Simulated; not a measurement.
A plane-wave DFT run (scalar-relativistic PAW potentials unless the input names others): input and command.

```yaml
crystal:
  lattice:
    - [-2.785264625, 2.785264625, 2.785264625]
    - [2.785264625, -2.785264625, 2.785264625]
    - [2.785264625, 2.785264625, -2.785264625]
  atoms:
    - { symbol: Rb, position: [0.0, 0.0, 0.0] }
basis:
  ecutwfc: "50 eV"
kpoints:
  mp_grid: { grid: [10, 10, 10] }
hamiltonian:
  xc: pbesol
scf:
  occupations: { method: gaussian, width: 0.1 }
  max_iter: 50
output:
  forces: true
  eigenvalues: true
  stress: true
```

```bash
dft run input.yaml --threads 1 --pin off --max-ram 2560MiB --backend cpu --events-out ev --progress --plain --runs-dir out
```

Abridged log:
```
Basis set: ecut = 50 eV, 79 PW (Γ), exchange–correlation on 24×24×24 points (8 copies of the dense FFT grid, shifted against one another)
Bands: 9, of which v1, the nominal top of the filled ones, is band 5 counted from 1 (4 counted from 0)
Symmetry: 48 space group operations
k-points: 47 of 1000
SCF iter   1: F=—  HF=-3182.776146 eV  |F-HF|=—  |Δ(HF+E_count)|=         —  Δρ=1.39e-1  dr2=1.92e1  ethr=1.77e-3  ⟨swp⟩=4.3  Hψ=2497  notcnv=0
SCF iter   2: F=—  HF=-3174.304539 eV  |F-HF|=—  |Δ(HF+E_count)|=    8.47e0  Δρ=1.42e-2  dr2=3.33e-1  ethr=1.77e-3  ⟨swp⟩=3.0  Hψ=1497  notcnv=0  defer=15
SCF iter   3: F=—  HF=-3174.129405 eV  |F-HF|=—  |Δ(HF+E_count)|=   1.75e-1  Δρ=4.51e-3  dr2=2.39e-2  ethr=1.77e-3  ⟨swp⟩=2.8  Hψ=932  notcnv=0  defer=15
SCF iter   4: F=—  HF=-3174.125317 eV  |F-HF|=—  |Δ(HF+E_count)|=   4.09e-3  Δρ=8.24e-4  dr2=5.91e-4  ethr=2.65e-4  ⟨swp⟩=2.0  Hψ=747  notcnv=0  defer=15
SCF iter   5: F=—  HF=-3174.126021 eV  |F-HF|=—  |Δ(HF+E_count)|=   7.04e-4  Δρ=1.94e-4  dr2=1.09e-4  ethr=6.56e-6  ⟨swp⟩=1.7  Hψ=460  notcnv=0  defer=15
SCF iter   6: F=—  HF=-3174.125980 eV  |F-HF|=—  |Δ(HF+E_count)|=   4.16e-5  Δρ=3.32e-5  dr2=2.95e-6  ethr=1.22e-6  ⟨swp⟩=2.0  Hψ=573  notcnv=0  defer=15
SCF iter   7: F=—  HF=-3174.125637 eV  |F-HF|=—  |Δ(HF+E_count)|=   3.42e-4  Δρ=1.21e-5  dr2=1.16e-7  ethr=3.28e-8  ⟨swp⟩=2.6  Hψ=645  notcnv=0  defer=15
SCF iter   8: F=-3174.125638 eV  HF=-3174.125638 eV  |F-HF|=1.45e-9  |Δ(HF+E_count)|=   2.30e-7  Δρ=8.80e-7  dr2=1.42e-9  ethr=1.11e-9  ⟨swp⟩=5.5  Hψ=2099  notcnv=0
SCF 1 converged in 8 iterations: F = -3174.125638 eV  dr2 = 1.42e-9
SCF converged after 8 iterations
Free energy (F): -3174.125638 eV
Harris-Foulkes:  -3174.125638 eV  (|F-HF|=1.45e-9)
Internal energy: -3174.118647 eV  (E = F + TS)
E sigma→0 (E₀):  -3174.122142 eV
Entropy (-TS):   -0.006990 eV (-6.990 meV/atom)
Fermi energy:    2.607180 eV
--- Forces (eV/Å), atoms counted from 1 ---
  atom   1  Rb     0.00000000     0.00000000     0.00000000
--- Stress (GPa, compression-positive) ---
       -1.526527       0.000000       0.000000
        0.000000      -1.526527       0.000000
        0.000000       0.000000      -1.526527
  P = ⅓ Tr σ = -1.5265 GPa (-15.265 kbar)
```

Problem. Find the fault.

Solution. The fault is a cutoff far too low (basis.ecutwfc: 420 → "50 eV", the first being the value of the sound run). Setting it back cures it. The log, from which this was withheld above, says: «Warning: basis.ecutwfc = 50 eV is below the records' recommended 420 eV, and the density's cutoff is lower with it unless basis.ecutrho_ratio is high enough to keep the records' density cutoff: compare with a run at a higher cutoff» The run converged all the same, with an energy at zero smearing 42.9 eV/atom above the reference's, pressure -1.53 GPa, largest force 0.000 eV/Å, no gap on the mesh, so convergence alone doesn't show that an input is right. A reference run from the same start on usual settings converged with pressure 0.00 GPa, largest force 0.000 eV/Å, no gap on the mesh.

It took 0.3 s on 1 thread of AMD EPYC 9R45 96-Core Processor (Zen 5), on a shared host, peak memory 0.31 GiB.